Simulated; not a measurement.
Cell and atoms are relaxed with the symmetry kept. Start:

```cif
data_structure
_symmetry_space_group_name_H-M 'Pm-3m'
_symmetry_Int_Tables_number 221
_cell_length_a 3.8640
_cell_length_b 3.8640
_cell_length_c 3.8640
_cell_angle_alpha 90.000
_cell_angle_beta 90.000
_cell_angle_gamma 90.000
_cell_volume 57.69
loop_
_atom_site_label
_atom_site_type_symbol
_atom_site_symmetry_multiplicity
_atom_site_Wyckoff_symbol
_atom_site_fract_x
_atom_site_fract_y
_atom_site_fract_z
_atom_site_occupancy
Fe1 Fe 1 a 0.00000 0.00000 0.00000 1
Pt1 Pt 3 c 0.00000 0.50000 0.50000 1
```

Computed with DFT r2SCAN, scalar-relativistic, plane waves, PAW.

Settings: cutoff 500 eV, Γ-centred mesh 12×12×12 on the computed 4-atom cell, Gaussian smearing of 0.10 eV; collinear spin from starting moments 3.93 0.53 0.53 0.53 μB.

Problem. What does it relax to?

Solution. The volume rises by 0.28 Å³/atom to 14.71 Å³/atom, and the energy falls by 4.4 meV/atom. The cell ends with a moment of 4.75 μB (only this magnetic start was tried). Final structure:
```cif
data_structure
_symmetry_space_group_name_H-M 'Pm-3m'
_symmetry_Int_Tables_number 221
_cell_length_a 3.8892
_cell_length_b 3.8892
_cell_length_c 3.8892
_cell_angle_alpha 90.000
_cell_angle_beta 90.000
_cell_angle_gamma 90.000
_cell_volume 58.83
loop_
_atom_site_label
_atom_site_type_symbol
_atom_site_symmetry_multiplicity
_atom_site_Wyckoff_symbol
_atom_site_fract_x
_atom_site_fract_y
_atom_site_fract_z
_atom_site_occupancy
Fe1 Fe 1 a 0.00000 0.00000 0.00000 1
Pt1 Pt 3 c 0.00000 0.50000 0.50000 1
```

The state reached may not be the lowest one. Spin-orbit coupling is left out, which matters for the bands of heavy elements. Only parallel moments were tried here.

Cost: 1 run of about 6.7 core-minutes, on Intel Xeon 6975P-C (Granite Rapids) (shared hosts).